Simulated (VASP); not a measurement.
# CaFeSO (P6_3mc) in VASP: equation of state, part 2 of 2

VASP 6.6.1. Earlier steps stand in the parts before.

**5. Equation of state, PBE, collinear spin, ferromagnetic start, 17.64 Å³/atom (volume scaled by 1.02)**

The input, INCAR:

```
PREC = Accurate
ENCUT = 520
EDIFF = 1E-7
ISMEAR = -1
SIGMA = 0.05
LREAL = False
LASPH = True
NELM = 120
ALGO = Normal
ISIF = 2
LWAVE = False
LCHARG = False
ISPIN = 2
MAGMOM = 3 3 0 0 0 0 0 0
LORBIT = 11
LMAXMIX = 4
GGA = PE
NBANDS = 44
```

The input, KPOINTS:

```
regular mesh
0
Gamma
  8 8 3
```

The input, POSCAR:

```
CaFeSO
1.0
    3.7767477440      0.0000000000      0.0000000000
   -1.8883738720      3.2707594900      0.0000000000
    0.0000000000      0.0000000000     11.4241611308
Fe Ca S O
2 2 2 2
Direct
    0.0000000000      0.0000000000      0.9401600000
    0.0000000000      0.0000000000      0.4401600000
    0.6666666667      0.3333333333      0.2070700000
    0.3333333333      0.6666666667      0.7070700000
    0.3333333333      0.6666666667      0.0282100000
    0.6666666667      0.3333333333      0.5282100000
    0.0000000000      0.0000000000      0.7756000000
    0.0000000000      0.0000000000      0.2756000000
```

Potentials or basis: VASP PAW PBE potentials, release 64 (Fe, Ca_sv, S, O).

On the command line:

```console
cat potpaw_PBE.64/Fe/POTCAR potpaw_PBE.64/Ca_sv/POTCAR potpaw_PBE.64/S/POTCAR potpaw_PBE.64/O/POTCAR > POTCAR
mpirun -np 1 vasp_std > vasp.out
```

OUTCAR:

```text
PREC = Accurate
   ENCUT = 520
   EDIFF = 1E-7
   ISMEAR = -1
   LREAL = False
   LASPH = True
   NELM = 120
   ISIF = 2
   ISPIN = 2
   LORBIT = 11
   GGA = PE

 Found     20 irreducible k-points:

 Following reciprocal coordinates:
            Coordinates               Weight
  0.000000  0.000000  0.000000      1.000000
  0.125000 -0.000000  0.000000      6.000000
  0.250000 -0.000000  0.000000      6.000000
  0.375000 -0.000000  0.000000      6.000000
  0.500000 -0.000000  0.000000      3.000000
  0.125000  0.125000  0.000000      6.000000
   k-points           NKPTS =     20   k-points in BZ     NKDIM =     20   number of bands    NBANDS=     44
[... 646 lines left out ...]
      1.88837      1.09025      2.36560        -0.000000      0.000000     -0.033110
     -0.00000      2.18051      8.07768         0.000000     -0.000000     -0.033110
     -0.00000      2.18051      0.32228         0.000000      0.000000     -0.410073
      1.88837      1.09025      6.03436        -0.000000     -0.000000     -0.410073
      0.00000      0.00000      8.86058         0.000000     -0.000000      0.226840
      0.00000      0.00000      3.14850        -0.000000      0.000000      0.226840
 -----------------------------------------------------------------------------------
    total drift:                                0.000000      0.000000      0.001036

  FREE ENERGIE OF THE ION-ELECTRON SYSTEM (eV)
  ---------------------------------------------------
  free  energy   TOTEN  =       -51.3062501210 eV

  energy  without entropy=      -51.2683994868  energy(sigma->0) =      -51.28732480

 total charge

# of ion       s       p       d       tot
------------------------------------------
    1        0.362   0.421   6.094   6.876
    2        0.362   0.421   6.094   6.876
    3        2.030   5.860   0.266   8.157
    4        2.030   5.860   0.266   8.157
    5        1.313   2.431   0.000   3.743
    6        1.313   2.431   0.000   3.743
    7        1.558   3.445   0.000   5.003
    8        1.558   3.445   0.000   5.003
--------------------------------------------------
tot         10.525  24.313  12.719  47.557

 magnetization (x)

# of ion       s       p       d       tot
------------------------------------------
    1        0.032   0.054   3.300   3.386
    2        0.032   0.054   3.300   3.386
    3        0.002   0.003   0.013   0.018
    4        0.002   0.003   0.013   0.018
    5        0.015   0.143   0.000   0.158
    6        0.015   0.143   0.000   0.158
    7        0.004   0.159   0.000   0.163
    8        0.004   0.159   0.000   0.163
--------------------------------------------------
tot          0.105   0.718   6.627   7.450
```

OSZICAR:

```text
N       E                     dE             d eps       ncg     rms          rms(c)
DAV:   1     0.633310788180E+03    0.63331E+03   -0.26251E+04  3520   0.138E+03
DAV:   2     0.279149347303E+02   -0.60540E+03   -0.57239E+03  3564   0.388E+02
[... 14 lines left out ...]
DAV:  17    -0.513062430632E+02   -0.32425E-04   -0.12216E-04  5712   0.752E-02    0.230E-02
DAV:  18    -0.513062471339E+02   -0.40708E-05   -0.27998E-05  4692   0.268E-02    0.130E-02
DAV:  19    -0.513062493824E+02   -0.22485E-05   -0.77940E-06  5280   0.201E-02    0.148E-02
DAV:  20    -0.513062502194E+02   -0.83701E-06   -0.15950E-06  4400   0.915E-03    0.996E-03
DAV:  21    -0.513062502020E+02    0.17402E-07   -0.17705E-06  4916   0.104E-02    0.562E-03
DAV:  22    -0.513062501210E+02    0.81066E-07   -0.77317E-07  4696   0.110E-02
   1 F= -.51306250E+02 E0= -.51287325E+02  d E =-.378506E-01  mag=     8.0000
```

stdout:

```text
POSCAR found type information on POSCAR FeCaS O
 POSCAR found :  4 types and       8 ions
 scaLAPACK will be used
 LDA part: xc-table for (Slater+PW92), standard interpolation
 POSCAR, INCAR and KPOINTS ok, starting setup
 FFT: planning ... GRIDC
 FFT: planning ... GRID_SOFT
 FFT: planning ... GRID
 WAVECAR not read
 entering main loop
```

Wall time 8.3 min (1 thread of AMD EPYC 7R43 (Zen 3), shared host); peak memory 0.38 GiB.

Results:

| Property | Result |
| --- | --- |
| Free energy | -51.3063 eV |
| Pressure | -1.9 GPa |
| Largest force | 0.410 eV/Å |
| Band gap on the k mesh | none (metal or under the smearing width) |
| Net moment | 8.00 μB per cell |
| Site moments | Fe +3.39; Ca +0.02; S +0.16; O +0.16 μB |
| Valence electrons inside the program's atomic spheres | Fe 6.88; Ca 8.16; S 3.74; O 5.00 |

Caveat: semilocal functionals often make such compounds metallic where correlation or magnetic order opens a gap, which also shifts bond lengths; only a ferromagnetic start was run, and an antiferromagnetic order may lie lower in energy.

**6. Equation of state, PBE, collinear spin, ferromagnetic start, 17.99 Å³/atom (volume scaled by 1.04)**

The input, INCAR:

```
SYSTEM = CaFeSO
PREC = Accurate ; ENCUT = 520
EDIFF = 1E-7 ; ISMEAR = -1
SIGMA = 0.05 ; LREAL = .False.
LASPH = .True. ; NELM = 100
ALGO = Normal ; ISIF = 2
LWAVE = .False. ; LCHARG = .False.
ISPIN = 2 ; MAGMOM = 3 3 0 0 0 0 0 0
LORBIT = 11 ; LMAXMIX = 4
GGA = PE ; NBANDS = 44
```

The input, KPOINTS:

```
regular mesh
0
Gamma
  8 8 3
  0 0 0
```

Changes to POSCAR since step 5:

```diff
@@ -2,5 +2,5 @@
 1.0
-    3.7767477440      0.0000000000      0.0000000000
-   -1.8883738720      3.2707594900      0.0000000000
-    0.0000000000      0.0000000000     11.4241611308
+    3.8012727672      0.0000000000      0.0000000000
+   -1.9006363836      3.2919987831      0.0000000000
+    0.0000000000      0.0000000000     11.4983460740
 Fe Ca S O
```

Potentials or basis: VASP PAW PBE potentials, release 64 (Fe, Ca_sv, S, O).

On the command line:

```console
cat potpaw_PBE.64/Fe/POTCAR potpaw_PBE.64/Ca_sv/POTCAR potpaw_PBE.64/S/POTCAR potpaw_PBE.64/O/POTCAR > POTCAR
mpirun -np 1 vasp_std > vasp.out
```

Run time: 7.8 min. Hardware: 1 thread of AMD EPYC 7R43 (Zen 3), shared host; peak memory 0.39 GiB.

The run converged. Its results:

- Free energy: -51.2617 eV
- Pressure: -3.4 GPa
- Largest force: 0.446 eV/Å
- Band gap on the k mesh: none (metal or under the smearing width)
- Net moment: 8.00 μB per cell
- Site moments: Fe +3.40; Ca +0.02; S +0.15; O +0.16 μB
- Valence electrons inside the program's atomic spheres: Fe 6.84; Ca 8.14; S 3.74; O 4.99

Caveat: semilocal functionals often make such compounds metallic where correlation or magnetic order opens a gap, which also shifts bond lengths; only a ferromagnetic start was run, and an antiferromagnetic order may lie lower in energy.

**7. Equation of state, PBE, collinear spin, ferromagnetic start, 18.33 Å³/atom (volume scaled by 1.06)**

The input, INCAR:

```
SYSTEM = CaFeSO
PREC     = Accurate       ! precision mode
ENCUT    = 520            ! plane-wave cutoff, eV
EDIFF    = 1E-7           ! SCF threshold, eV
ISMEAR   = -1             ! smearing method
SIGMA    = 0.05           ! smearing width, eV
LREAL    = .FALSE.        ! projectors in reciprocal space
LASPH    = .TRUE.         ! aspherical terms in the spheres
NELM     = 100            ! most SCF steps
ALGO     = Normal         ! electronic algorithm
ISIF     = 2              ! what is computed and relaxed
LWAVE    = .FALSE.        ! write WAVECAR
LCHARG   = .FALSE.        ! write CHGCAR
ISPIN    = 2              ! spin polarisation
MAGMOM   = 3 3 0 0 0 0 0 0 ! initial moments
LORBIT   = 11             ! projections on sites
LMAXMIX  = 4              ! l up to which the mixer works
GGA      = PE             ! functional
NBANDS   = 44             ! bands
```

The input, KPOINTS:

```
Automatic mesh
0
G
  8 8 3
  0 0 0
```

Changes to POSCAR since step 6:

```diff
@@ -2,5 +2,5 @@
 1.0
-    3.8012727672      0.0000000000      0.0000000000
-   -1.9006363836      3.2919987831      0.0000000000
-    0.0000000000      0.0000000000     11.4983460740
+    3.8254853484      0.0000000000      0.0000000000
+   -1.9127426742      3.3129674936      0.0000000000
+    0.0000000000      0.0000000000     11.5715859217
 Fe Ca S O
```

On the command line:

```console
cat potpaw_PBE.64/Fe/POTCAR potpaw_PBE.64/Ca_sv/POTCAR potpaw_PBE.64/S/POTCAR potpaw_PBE.64/O/POTCAR > POTCAR
mpirun -np 1 vasp_std > vasp.out
```

Run time: 7.5 min. Hardware: 1 thread of AMD EPYC 7R43 (Zen 3), shared host; peak memory 0.39 GiB.

The run converged. Its results:

```yaml
Free_energy: -51.1936 eV
Pressure: -4.7 GPa
Largest_force: 0.479 eV/Å
Band_gap_on_the_k_mesh: none (metal or under the smearing width)
Net_moment: 8.00 μB per cell
Site_moments: Fe +3.40; Ca +0.02; S +0.15; O +0.16 μB
Valence_electrons_inside_the_program's_atomic_spheres: Fe 6.82; Ca 8.13; S 3.73; O 4.99
```

Caveat: semilocal functionals often make such compounds metallic where correlation or magnetic order opens a gap, which also shifts bond lengths; only a ferromagnetic start was run, and an antiferromagnetic order may lie lower in energy.

**8. Equation of state, PBE, collinear spin, ferromagnetic start**

This step only gathers the single runs of the series.

What came out:

```yaml
Equilibrium_volume: 17.24 Å³/atom
Bulk_modulus_at_fixed_shape_and_positions: 85 GPa
Pressure_derivative_of_the_bulk_modulus: 4.3
```

Energy against volume, from the lowest point:
```tsv
volume (Å³/atom)	energy (meV/atom)
16.257	16.44
16.602	6.64
16.948	1.30
17.294	0.00
17.640	2.32
17.986	7.89
18.332	16.39
```

Caveat: the cell was scaled at fixed shape and fractional positions, which overstates the stiffness of a crystal with free parameters, most of all of layers and chains.
